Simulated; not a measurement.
**ZrP2: the cell at several levels of theory**

An exercise on one series of results from a longer session: the logs are not shown, and one member is left open.

Program: an electronic-structure code. PAW datasets, plane waves, zero pressure. No spin polarisation and no zero-point or thermal motion.

### Starting point

It is orthorhombic, Pnma (No. 62); conventional cell a = 6.505 Å, b = 3.517 Å, c = 8.757 Å, 16.69 Å³ an atom. Near Zr stand 9 P at 2.70–2.81 Å; near P stand 5 Zr at 2.70–2.81 Å and 2 P at 2.76 Å; near P stand 2 P at 2.36 Å and 4 Zr at 2.70–2.75 Å.

Coordinates:

```cif
data_structure
_symmetry_space_group_name_H-M 'Pnma'
_symmetry_Int_Tables_number 62
_cell_length_a 6.5050
_cell_length_b 3.5169
_cell_length_c 8.7570
_cell_angle_alpha 90.000
_cell_angle_beta 90.000
_cell_angle_gamma 90.000
_cell_volume 200.34
loop_
_atom_site_label
_atom_site_type_symbol
_atom_site_symmetry_multiplicity
_atom_site_Wyckoff_symbol
_atom_site_fract_x
_atom_site_fract_y
_atom_site_fract_z
_atom_site_occupancy
Zr1 Zr 4 c 0.28038 0.25000 0.16277 1
P1 P 4 c 0.90490 0.25000 0.64460 1
P2 P 4 c 0.89080 0.25000 0.03960 1
```

Set-up of the first run:

The input, input.yaml:

```yaml
crystal:
  lattice:
    - [6.505, 0.0, 0.0]
    - [0.0, 3.5169, 0.0]
    - [0.0, 0.0, 8.757]
  atoms:
    - { symbol: Zr, position: [0.28038, 0.25, 0.16277] }
    - { symbol: Zr, position: [0.21962, 0.75, 0.66277] }
    - { symbol: Zr, position: [0.78038, 0.25, 0.33723] }
    - { symbol: Zr, position: [0.71962, 0.75, 0.83723] }
    - { symbol: P, position: [0.9049, 0.25, 0.6446] }
    - { symbol: P, position: [0.5951, 0.75, 0.1446] }
    - { symbol: P, position: [0.4049, 0.25, 0.8554] }
    - { symbol: P, position: [0.0951, 0.75, 0.3554] }
    - { symbol: P, position: [0.8908, 0.25, 0.0396] }
    - { symbol: P, position: [0.6092, 0.75, 0.5396] }
    - { symbol: P, position: [0.3908, 0.25, 0.4604] }
    - { symbol: P, position: [0.1092, 0.75, 0.9604] }
kpoints:
  mp_grid: { grid: [4, 6, 4] }
hamiltonian:
  xc: pbe
scf:
  occupations: { method: fermi_dirac, width: 0.02 }
relax:
  f_tol: 0.005
  cell: {}
```

Command:

```sh
dft run input.yaml --threads 4 --pin off --max-ram 7372MiB --backend cpu --events-out ev --progress --plain --runs-dir out
```

Among the steps run: PBE: cell and atoms; Relaxation with r2SCAN; Relaxing with PBEsol; Relaxation with LDA.

One of the session's tables, all rows but one given; the rest of the session is left out.

| level | a (Å) | b (Å) | c (Å) | volume (Å³/atom) |
| --- | --- | --- | --- | --- |
| PBE | ? | ? | ? | ? |
| r2SCAN | 6.518 | 3.530 | 8.791 | 16.857 |
| PBEsol | 6.422 | 3.472 | 8.730 | 16.223 |
| LDA | 6.389 | 3.452 | 8.681 | 15.955 |

Estimate the missing values for PBE.

**Answer.** a (Å): 6.503; b (Å): 3.522; c (Å): 8.804; volume (Å³/atom): 16.802. In the column «a (Å)» it lies between PBEsol (6.422) and r2SCAN (6.518).

Wall times with 12 atoms in the input: LDA relaxation, 39 s; PBE relaxation, 42 s; PBEsol relaxation, 45 s; r2SCAN relaxation, 74 s. They ran on 4 threads of Intel Xeon Platinum 8259CL (Skylake/Cascade Lake). This isn't a like-for-like benchmark. The hosts were shared, so the times are rough. The program was a development build.
